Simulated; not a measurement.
Runs of the program on CrB2. Symmetry: P6/mmm, No. 191, hexagonal system. Conventional cell: a = 2.970 Å, b = 2.970 Å, c = 3.070 Å, α = 90.00°, β = 90.00°, γ = 120.00°. Cr (site symmetry 6/mmm) is surrounded by 12 B at 2.30 Å. Around B (site symmetry -6m2) lie 3 B at 1.71 Å.

```csv
task,level,spin,U,hubbard projectors,double counting,gap on the mesh (eV),pressure (GPa),moment (μB)
projected density of states,PBEsol+U,"collinear, ferromagnetic start",Cr d U = 5 eV,ortho-atomic (the default),fll (the default),none,18.0,(b)
projected density of states,PBEsol+U,"collinear, ferromagnetic start",Cr d U = 3 eV,ortho-atomic (the default),fll (the default),none,(c),2.33
projected density of states,PBEsol+U,"collinear, ferromagnetic start",Cr d U = 2 eV,ortho-atomic (the default),fll (the default),none,0.9,2.15
single point,PBEsol,"collinear, ferromagnetic start",-,-,-,none,-11.3,1.15
projected density of states,PBEsol,"collinear, ferromagnetic start",-,-,-,none,-11.3,1.15
projected density of states,PBEsol+U,"collinear, ferromagnetic start",Cr d U = 6 eV,ortho-atomic (the default),fll (the default),none,25.2,2.99
projected density of states,PBEsol+U,"collinear, ferromagnetic start",Cr d U = 4 eV,ortho-atomic (the default),fll (the default),none,(a),2.56
single point,PBEsol,"collinear, random start",-,-,-,none,-11.3,1.15
single point,PBEsol,off,-,-,-,none,-15.0,-
projected density of states,PBEsol+U,"collinear, ferromagnetic start",Cr d U = 8 eV,ortho-atomic (the default),fll (the default),none,36.2,3.25
projected density of states,PBEsol+U,"collinear, ferromagnetic start",Cr d U = 1 eV,ortho-atomic (the default),fll (the default),none,-4.1,1.88
```

Alike in all rows: potentials or basis built-in PAW; cell as given; k mesh 10 × 10 × 9; cutoff (eV) 420; smearing fermi-dirac 0.05 eV.

**Question.** Fill in the values left out.

**Answer.** (a) 11.6; (b) 2.77; (c) 5.4.

Caveats: the PAW data sets come from PBE, with cores solved anew for the run's functional, which leaves a small shift of forces and pressure; a cell with one magnetic atom can't hold antiferromagnetic order, which such compounds often take (some runs); the magnetic or orbital state may not be the lowest (some runs); the U is typed as a test and isn't derived for this compound (some runs); the pressure on the cell as given is tens of GPa (some runs).

A gap of «none» marks a metal or a gap under the smearing width.

Run times: 11 timed runs behind this (inputs of 3 atoms) took 1.6 to 70 s of wall time each (median 7.4 s), on 2 threads of Arm Neoverse V2. Launch command: `dft run input.yaml --threads 2 --pin off --max-ram 5632MiB --backend cpu --events-out ev --progress --plain --runs-dir out`. The hosts were shared, and the program was a development build.
